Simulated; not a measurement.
# TePdSe (P3m1): single point with PBEsol

Aim: the single point of TePdSe with PBEsol.

Everything below comes from runs of the program. Logs are shortened: lines on timing, memory, paths and dates and some standing lists are left out, and cuts for length are marked.

**1. The structure**

Symmetry: P3m1, No. 156, trigonal system. Conventional cell: a = 3.927 Å, b = 3.927 Å, c = 5.029 Å, α = 90.00°, β = 90.00°, γ = 120.00°. Te (site symmetry 3m) is surrounded by 3 Pd at 2.66 Å. Pd (site symmetry 3m) has 3 Se at 2.60 Å and 3 Te at 2.66 Å as nearest neighbours. Se (site symmetry 3m) has 3 Pd at 2.60 Å as nearest neighbours.

The cell comes from a database or a generator and needn't be the stable form of this composition.

**2. Single point, PBEsol**

Input file input.yaml:

```yaml
crystal:
  lattice:
    - [3.9274424298, 0.0, 0.0]
    - [-1.9637212149, 3.4012649161, 0.0]
    - [0.0, 0.0, 5.02889425]
  atoms:
    - { symbol: Te, position: [0.0, 0.0, 0.73054879] }
    - { symbol: Pd, position: [0.3333333333, 0.6666666667, 0.00891063] }
    - { symbol: Se, position: [0.6666666667, 0.3333333333, 0.26054058] }
kpoints:
  mp_grid: { grid: [5, 5, 3] }
scf:
  occupations: { method: fermi_dirac, width: 0.03 }
hamiltonian:
  xc: pbesol
  pseudopotentials: { kind: all_electron, lapw: { basis_error: 0.002 } }
output:
  forces: true
  stress: true
  eigenvalues: true
```

Potentials or basis: all-electron LAPW, scalar-relativistic.

Run with:

```bash
> dft run input.yaml --threads 2 --pin off --max-ram 8192MiB --backend cpu --events-out ev --progress --plain --runs-dir out
```

The log of the run:

```text
Warning: RAYON_NUM_THREADS=2 ignored (pool sized by the plan → 2); use --threads N
LAPW: plane waves up to 8.327 Å⁻¹, error target 2.0e-3 eV per atom; small_component_spin mean_spin; Se in spheres of 1.260 Å, 24 of its electrons in bands, Dirac shells []; Pd in spheres of 1.337 Å, 28 of its electrons in bands, Dirac shells []; Te in spheres of 1.328 Å, 24 of its electrons in bands, Dirac shells [] (how accurate: hamiltonian.pseudopotentials.lapw.basis_error, Limitations)
Engine: dft, x86_64-unknown-linux-gnu
Pseudopotentials: kind: all_electron
Pseudopotential: Te, LAPW, valence charge 24, lapw/all_electron/scalar/gaussian/Te, Koelling and Harmon's equation, gaussian nucleus
Pseudopotential: Pd, LAPW, valence charge 28, lapw/all_electron/scalar/gaussian/Pd, Koelling and Harmon's equation, gaussian nucleus
Pseudopotential: Se, LAPW, valence charge 24, lapw/all_electron/scalar/gaussian/Se, Koelling and Harmon's equation, gaussian nucleus
Functional definition: PBEsol
  exchange = pbesol_x
  correlation = pbesol_c
Crystal: 3 atoms, lattice volume = 67.177 Å³
Basis set: ecut = 264.1712066640996 eV, 637 PW (Γ), exchange–correlation at level 2
Bands: 46, of which v1, the nominal top of the filled ones, is band 38 counted from 1 (37 counted from 0)
Symmetry: 6 space group operations
Space group: P3m1 (ITA 156), of the structure as read, at distance tolerance 4.1e-5 Å
k-points: 12 of 75 (time reversal used)
Non-local potential: Te, projectors of the file, none
Non-local potential: Pd, projectors of the file, none
Non-local potential: Se, projectors of the file, none
Initial density: superposition of atomic densities (chi_scale 0.1, normalization cell, long waves kept (reshape's long-wave potential 0.03 eV rms))
Initial wavefunctions: plane waves of lowest kinetic energy (no species holds an atomic orbital)
Functional: x = pbesol(κ = 0.804, μ = 0.12345679012345678), c = pbesol(β = 0.046)
iter 1 solved again at ethr=1.22e-2 eV; its pass at ethr=1.00e-1 eV (dr2=9.30e0 eV) is discarded
SCF iter   1: F=—  HF=-388131.883533 eV  |F-HF|=—  |Δ(HF+E_count)|=         —  Δρ=8.15e-2  dr2=9.30e0  ethr=1.22e-2  ⟨swp⟩=2.0  Hψ=3414  notcnv=0
preconditioner: auto → Resta (q_TF=auto, 2.785 Å⁻¹)  ε∞=5.0  [insulator: Δε(μ)=0.217 eV  Ē_g=10.566 eV  σ=0.030 eV  W_gap=0.93  n_scr=22 (ndim 8)  ℏωp=21.2 eV  f_vac=0.065  D(μ)=0.11/eV (n_scr^D=0)  ε∞_Penn≈5.0]
SCF iter   2: F=—  HF=-388134.543479 eV  |F-HF|=—  |Δ(HF+E_count)|=    2.66e0  Δρ=6.29e-2  dr2=6.57e0  ethr=1.22e-2  ⟨swp⟩=3.0  Hψ=1596  notcnv=0
preconditioner: auto → LDOS  [insulator: Δε(μ)=0.223 eV  Ē_g=12.489 eV  σ=0.030 eV  W_gap=0.52  n_scr=22 (ndim 8)  ℏωp=21.2 eV  f_vac=0.067  D(μ)=1.65/eV (n_scr^D=8)  ε∞_Penn≈3.9  β→1.0]
SCF iter   3: F=—  HF=-388128.749544 eV  |F-HF|=—  |Δ(HF+E_count)|=    5.79e0  Δρ=2.57e-2  dr2=1.18e0  ethr=8.65e-3  ⟨swp⟩=2.0  Hψ=1537  notcnv=0
iter 4 solved again at ethr=2.79e-5 eV; its pass at ethr=1.55e-3 eV (dr2=2.12e-2 eV) is discarded
SCF iter   4: F=—  HF=-388128.283569 eV  |F-HF|=—  |Δ(HF+E_count)|=   4.66e-1  Δρ=4.18e-3  dr2=2.12e-2  ethr=2.79e-5  ⟨swp⟩=2.0  Hψ=2862  notcnv=0
SCF iter   5: F=—  HF=-388128.281176 eV  |F-HF|=—  |Δ(HF+E_count)|=         —  Δρ=1.89e-3  dr2=5.11e-3  ethr=2.79e-5  ⟨swp⟩=2.0  Hψ=1678  notcnv=0
the basis was enlarged: its passes take 225.0 KiB over the memory plan, 2 of 2 planned eigensolver slots
SCF iter   6: F=—  HF=-388128.279704 eV  |F-HF|=—  |Δ(HF+E_count)|=   1.47e-3  Δρ=8.80e-4  dr2=1.23e-3  ethr=6.73e-6  ⟨swp⟩=2.0  Hψ=1590  notcnv=0
SCF iter   7: F=—  HF=-388128.279360 eV  |F-HF|=—  |Δ(HF+E_count)|=   3.44e-4  Δρ=2.41e-4  dr2=9.28e-5  ethr=1.62e-6  ⟨swp⟩=2.0  Hψ=1590  notcnv=0
SCF iter   8: F=—  HF=-388128.279334 eV  |F-HF|=—  |Δ(HF+E_count)|=   2.54e-5  Δρ=8.92e-5  dr2=1.22e-5  ethr=1.22e-7  ⟨swp⟩=2.0  Hψ=1590  notcnv=0
SCF iter   9: F=—  HF=-388128.279331 eV  |F-HF|=—  |Δ(HF+E_count)|=   3.70e-6  Δρ=2.21e-5  dr2=8.06e-7  ethr=1.60e-8  ⟨swp⟩=2.0  Hψ=1590  notcnv=0
SCF iter  10: F=-388128.279330 eV  HF=-388128.279330 eV  |F-HF|=6.69e-9  |Δ(HF+E_count)|=   2.20e-7  Δρ=2.08e-6  dr2=5.38e-9  ethr=1.06e-9  ⟨swp⟩=2.0  Hψ=1590  notcnv=0
SCF 1 converged in 10 iterations: F = -388128.279330 eV  dr2 = 5.38e-9
SCF converged after 10 iterations
Free energy (F): -388128.279330 eV
Harris-Foulkes:  -388128.279330 eV  (|F-HF|=6.69e-9)
Internal energy: -388128.273516 eV  (E = F + TS)
E sigma→0 (E₀):  -388128.276423 eV
Entropy (-TS):   -0.005814 eV (-1.938 meV/atom)
Fermi energy:    13.743459 eV
--- Per-component energies (eV) ---
  E_band       = -5922.316180
  E_kinetic    = 406010.524409
  E_xc         = -10916.943078
  E_electrostatic = -783221.854847  (all electrons and nuclei)
  E_smearing   = -0.005814  (= −TS)
  E_closure    = 0.000000  (closes the sum)
  E_atoms      = -388115.447719  (free atoms, spherical and without spin; not in F)
  Σ components = -388128.279330   (vs F -388128.279330, Δ=0.00e0)
  Basis errors (estimates in eV, not in F): energy 7.7e-4 per atom: plane waves 6.7e-4 (3.8e-4 summed), levels above the bands 2.3e-134, relativity 6.5e-8, radial functions 1.0e-4, core shells 1.4e-7; eigenvalues (radial functions only) 1.9e-6; not estimated: angular momenta, meshes, grids; target (lapw.basis_error) 2.0e-3; muffin-tin radii Se 1.260 Å, Pd 1.337 Å, Te 1.328 Å
--- Forces (eV/Å), atoms counted from 1 ---
  atom   1  Te     0.00000000     0.00000000     0.07891820
  atom   2  Pd     0.00000000     0.00000000     0.05223638
  atom   3  Se    -0.00000000    -0.00000000    -0.13118717
  max |Σ_I F_I| component: 3.26e-5 eV/Å
--- Stress (GPa, compression-positive) ---
       -2.693502       0.000000      -0.000000
       -0.000000      -2.693502       0.000000
       -0.000000       0.000000      -3.491677
  P = ⅓ Tr σ = -2.9596 GPa (-29.596 kbar)
--- Band table (eV; the first three rows and the last of 12) ---
  k-point 0: bands = ["-311.6577", "-311.6577", "-311.5965", "-311.5965", "-311.5920", "-194.1154", "-145.9198", "-133.7994", "-133.7688", "-133.7688", "-96.0241", "-96.0215", "-96.0215", "-71.2348", "-37.0037", "-37.0037", "-36.9492", "-34.2184", "-34.2115", "-34.2115", "-34.1885", "-34.1885", "-23.4596", "-23.4596", "-23.4555", "-23.4535", "-23.4535", "-0.3969", "2.7842", "7.7532", "8.7349", "8.7349", "10.5175", "10.5175", "11.6265", "13.5234", "13.5234", "14.7708", "14.7708", "15.3481", "17.1405", "19.0389", "20.9052", "20.9052", "23.8430", "24.4351"]
  k-point 1: bands = ["-311.6577", "-311.6577", "-311.5965", "-311.5965", "-311.5920", "-194.1154", "-145.9198", "-133.7994", "-133.7688", "-133.7688", "-96.0241", "-96.0215", "-96.0215", "-71.2348", "-37.0037", "-37.0037", "-36.9492", "-34.2184", "-34.2116", "-34.2116", "-34.1885", "-34.1885", "-23.4596", "-23.4596", "-23.4554", "-23.4535", "-23.4535", "0.0232", "1.8146", "8.8101", "8.8101", "9.1389", "10.4929", "10.4929", "11.6280", "12.9572", "12.9572", "13.4511", "15.5841", "15.5841", "18.2916", "20.2577", "20.3328", "20.3328", "22.5439", "22.5439"]
  k-point 2: bands = ["-311.6577", "-311.6577", "-311.5965", "-311.5965", "-311.5920", "-194.1154", "-145.9198", "-133.7994", "-133.7688", "-133.7688", "-96.0241", "-96.0215", "-96.0215", "-71.2347", "-37.0050", "-37.0041", "-36.9491", "-34.2184", "-34.2116", "-34.2115", "-34.1886", "-34.1885", "-23.4599", "-23.4589", "-23.4549", "-23.4534", "-23.4525", "-0.0676", "2.6672", "8.2166", "8.9301", "8.9918", "10.0815", "10.3849", "11.2386", "11.9788", "12.5761", "13.3790", "15.4376", "15.5510", "18.5599", "19.9160", "21.2612", "21.6564", "22.0005", "22.9199"]
  k-point 11: bands = ["-311.6577", "-311.6577", "-311.5965", "-311.5965", "-311.5920", "-194.1154", "-145.9198", "-133.7994", "-133.7688", "-133.7688", "-96.0241", "-96.0215", "-96.0215", "-71.2346", "-37.0070", "-37.0055", "-36.9490", "-34.2183", "-34.2118", "-34.2113", "-34.1887", "-34.1884", "-23.4598", "-23.4586", "-23.4539", "-23.4518", "-23.4509", "0.8863", "2.4986", "7.9736", "8.4756", "9.3398", "9.9181", "10.2623", "10.7353", "10.9266", "11.3947", "12.2161", "14.7234", "15.8350", "19.6030", "20.2072", "21.8187", "22.3717", "23.1280", "24.1939"]
```

Run time: 5.5 s. Hardware: 2 threads of Intel Xeon 6975P-C (Granite Rapids), shared host; peak memory 0.38 GiB.

What came out:

* Free energy: -388128.2793 eV
* Pressure: -3.0 GPa
* Largest force: 0.131 eV/Å
* Band gap on the k mesh: none (metal or under the smearing width)

Forces on the atoms (eV/Å):
```
Te   0.000  0.000  0.079
Pd   0.000  0.000  0.052
Se   0.000  0.000 -0.131
```

Stress tensor (GPa, compression positive):
```
-2.69  0.00  0.00
 0.00 -2.69  0.00
 0.00  0.00 -3.49
```

Caveat: the k mesh is coarse (spacing up to 0.42 Å⁻¹), so the values aren't converged; the k mesh is thin for a metal, which can move the energy by tens of meV per atom. The run has no spin-orbit coupling, so splittings on Te are missing.
